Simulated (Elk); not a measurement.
# Tb: Fourier components of the all-electron density

```
Tb
1.0
     3.67248    0.00000    0.00000
    -1.83624    3.18046    0.00000
     0.00000    0.00000    5.60143
Tb
2
Direct
  0.33333 0.66667 0.25000
  0.66667 0.33333 0.75000
```

Atom numbers follow the list: Tb1, Tb2.

Structure from Materials Project entry mp-18 (possibly hypothetical), not relaxed further.

Semilocal functionals without a Hubbard term describe localised f shells poorly; where the shell is localised, the real material differs.

Runs of this kind can end on a higher state of the open shell or of the magnetic order, so this needn't be the ground state of the method.

Spin–orbit coupling is left out, though it moves levels of the heavy atoms by tenths of an eV or more.

Method: DFT, PBE, all-electron APW+lo, Dirac cores, scalar-relativistic bands (Elk 11.2.3 with local patches).

Settings: a Γ-centred 10×10×6 k mesh, Fermi–Dirac smearing of 0.0816 eV, R·Kmax = 8 on the mean sphere radius, lmax = 10, spin-polarised from start moments Tb1 up, Tb2 up, ending with a cell moment of 12.10 μB; no run of a second program bears this one out, and levels, gaps and moments can depend on Elk's basis and start.

|F| is in electrons for the cell listed above (2 atoms), for atoms at rest (no thermal factor, no anomalous dispersion); h k l refer to that cell's reciprocal vectors, one member of each set of equal d and |F|.

| h k l | count | d (Å) | sin θ/λ (1/Å) | F modulus (e) |
| --- | --- | --- | --- | --- |
| 0 0 1 | 2 | 5.6014 | 0.089 | 0.00 |
| 1 0 0 | 6 | 3.1805 | 0.157 | 56.57 |
| 0 0 2 | 2 | 2.8007 | 0.179 | 110.14 |
| 1 -1 -1 | 12 | 2.7657 | 0.181 | 95.14 |
| 1 0 2 | 12 | 2.1019 | 0.238 | 51.12 |
| 0 0 3 | 2 | 1.8671 | 0.268 | 0.00 |
| 1 1 0 | 6 | 1.8362 | 0.272 | 97.65 |
| 1 1 -1 | 12 | 1.7449 | 0.287 | 0.00 |
| 1 0 -3 | 12 | 1.6102 | 0.311 | ? |
| 0 2 0 | 6 | 1.5902 | 0.314 | 46.09 |
| 1 -2 -2 | 12 | 1.5356 | 0.326 | ? |
| 2 -2 -1 | 12 | 1.5298 | 0.327 | ? |
| 0 0 4 | 2 | 1.4004 | 0.357 | 86.96 |
| 0 2 2 | 12 | 1.3829 | 0.362 | 43.18 |
| 2 -1 -3 | 12 | 1.3092 | 0.382 | 0.00 |
| 1 0 -4 | 12 | 1.2816 | 0.390 | 41.62 |
| 2 -2 3 | 12 | 1.2106 | 0.413 | 69.91 |
| 1 -3 0 | 12 | 1.2021 | 0.416 | 40.26 |
| 2 -3 1 | 24 | 1.1753 | 0.425 | 68.89 |
| 0 0 5 | 2 | 1.1203 | 0.446 | 0.00 |

Problem. Fill in the row 1 -2 -2.

Solution. |F| = 90.69 e.

Problem. Fill in the row 2 -2 -1.

Solution. |F| = 78.44 e.

Problem. Fill in the row 1 0 -3.

Solution. |F| = 80.19 e.

Problem. What is F(000)?

Solution. The number of electrons in the cell, 130.

The Elk run behind this (2 atoms in its input) took 7.9 min (wall time) on one thread (processor not recorded).
